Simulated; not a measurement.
CsAu: two-dimensional strain map

Level of theory: DFT LDA, scalar-relativistic, plane waves, PAW. Cutoff 420 eV, Γ-centred 6×6×6 k-points, Gaussian smearing of 0.05 eV. Spin–orbit coupling is left out, which can shift energies with elements as heavy as these. No spin polarisation. Energies are free energies at this smearing, counted from the undisturbed cell; pressure is positive in compression.

The undisturbed cell (as given, not relaxed at this level; it stands at -2.2 GPa):

```yaml
crystal:
  lattice:
    - [4.25800, 0.00000, 0.00000]
    - [0.00000, 4.25800, 0.00000]
    - [0.00000, 0.00000, 4.25800]
  atoms:
    - { symbol: Cs, position: [0.50000, 0.50000, 0.50000] }
    - { symbol: Au, position: [0.00000, 0.00000, 0.00000] }
```

The cell is strained by p along both x and y and by q along z, fractional coordinates fixed. Points are written (p, q).

p was sampled at -0.030, -0.015, 0.000, 0.015, 0.030 and q at -0.030, -0.015, 0.000, 0.015, 0.030.

Q: Where on the computed points is the energy highest, and how high?

A: At (0.030, 0.030): 54.9 meV/atom.

Q: Away from (0, 0), which computed point is lowest?

A: (-0.030, -0.030): -35.4 meV/atom.

The map, in meV/atom:

```csv
p \ q,-0.030,-0.015,0.000,0.015,0.030
-0.030,-35.4,-31.1,-25.7,-19.1,-11.6
-0.015,-26.2,-20.7,-14.2,-6.8,1.6
0.000,-13.7,-7.3,0.0,8.2,17.3
0.015,1.6,8.7,16.7,25.5,35.1
0.030,19.4,27.2,35.7,45.0,54.9
```

Time and hardware: 25 of the runs behind this (LDA single point; inputs of 2 atoms) took 0.92 to 2 s of wall time each (median 1.6 s), on one thread of Arm Neoverse V1 (where recorded). Launch command of the longest: `dft run input.yaml --threads 1 --pin off --max-ram 2560MiB --backend cpu --events-out ev --progress --plain --runs-dir out`. Some hosts were shared, so the times are rough. The program was a development build.
